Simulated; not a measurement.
**Does Ba2ZrO4 in I4/mmm form from BaO and ZrO2?**

Plane-wave DFT with scalar-relativistic PAW potentials, cutoff 420 eV, Γ-centred meshes chosen by cell and gap, Gaussian smearing with energies taken to zero width. Every cell was relaxed (cell and atoms) in a run of its own, within the symmetry of its start. Functional: PBEsol.

The ternary relaxed to I4/mmm, 7 atoms in the computed cell, a = 4.172 Å, c = 13.325 Å; sites (symmetry × multiplicity) Ba 4mm × 4, Zr 4/mmm × 2, O 4mm × 4 + mmm. × 4.

Total energies hold large constants for each element; a whole number of eV per atom of each element is taken off below, which cancels in a balanced reaction.

```csv
compound,lowest structure computed,structures tried,V (Å³/atom),gap on mesh (eV),"E (eV per formula unit, common shift removed)"
Ba2ZrO4,I4/mmm,1,16.57,3.00,-22.2589
BaO,Fm-3m,2,20.69,1.84,-5.0888
ZrO2,P2_1/c,5,11.63,3.59,-10.7722
```

Balance the reaction and work out its energy at 0 K.

The balance is 2 BaO + ZrO2 → Ba2ZrO4. ΔE = -1.309 eV per formula unit, -187 meV/atom, and the volume changes by -1.4 %. The ternary lies below these binaries, so it can form from them; whether it is stable also hangs on other ternaries and on other oxidation states, which this balance leaves out. Against the elements it is bound by 3.18 eV/atom, 17 times the size of this reaction energy: most of the binding is already in the binaries, and stability is decided by the small rest. A lower form of a binary that wasn't tried would raise the value, and a lower form of the ternary would lower it.

Spin-orbit coupling is left out, which matters for the bands of heavy elements.

Time and hardware: 6 timed runs behind this needed 1.2 s to 1.9 min of wall time each (median 7.3 s), on 1 to 4 threads of Arm Neoverse V2 or Intel Xeon Platinum 8259CL (Skylake/Cascade Lake), where recorded. Launch command of the longest: `dft run input.yaml --threads 4 --pin off --max-ram 10240MiB --backend cpu --events-out ev --progress --plain --runs-dir out`. Some hosts were shared, and the program was a development build.
